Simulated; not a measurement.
LaTe:

```
CELL_PARAMETERS angstrom
0.00000 3.21800 3.21800
3.21800 0.00000 3.21800
3.21800 3.21800 0.00000
ATOMIC_POSITIONS crystal
La 0.00000 0.00000 0.00000
Te 0.50000 0.50000 0.50000
```

* Program: an electronic-structure code
* Task: relaxation of cell and atoms
* Functional: PBEsol
* Potentials or basis: built-in PAW
* Cutoff: 420 eV (not typed: the program's choice for these potentials)
* k mesh: 7 × 7 × 7
* Occupations: fermi-dirac, width 0.05 eV
* Spin: no spin polarisation

At the start: volume 33.32 Å³/atom.

Where does the relaxation end?

It ends after 4 steps and the volume is 32.66 Å³/atom (-2.0 %); space group Fm-3m (No. 225, to 0.05 Å).

Step by step:
```csv
step,energy change (eV),largest force (eV/Å),volume (Å³)
1,0.0000,0.0000,66.65
2,-0.0023,0.0000,64.27
3,-0.0054,0.0000,65.32
4,-0.0053,0.0000,65.32
```

Final structure:
```
CELL_PARAMETERS angstrom
0.00000 3.19652 3.19652
3.19652 0.00000 3.19652
3.19652 3.19652 0.00000
ATOMIC_POSITIONS crystal
La 0.00000 0.00000 0.00000
Te 0.50000 0.50000 0.50000
```

Caveat: the plane-wave basis is chosen anew once the cell has moved, so the energies of steps on either side of that aren't comparable; the PAW data sets come from PBE, with cores solved anew for the run's functional, which leaves a small shift of forces and pressure.

The PBEsol cell relaxation behind this (2 atoms in its input) took 3.1 s on 2 threads of Intel Xeon 6975P-C (Granite Rapids), with a peak memory of 0.43 GiB. Command: `dft run input.yaml --threads 2 --pin off --max-ram 5632MiB --backend cpu --events-out ev --progress --plain --runs-dir out`. The host was shared with other jobs. The program was a development build.
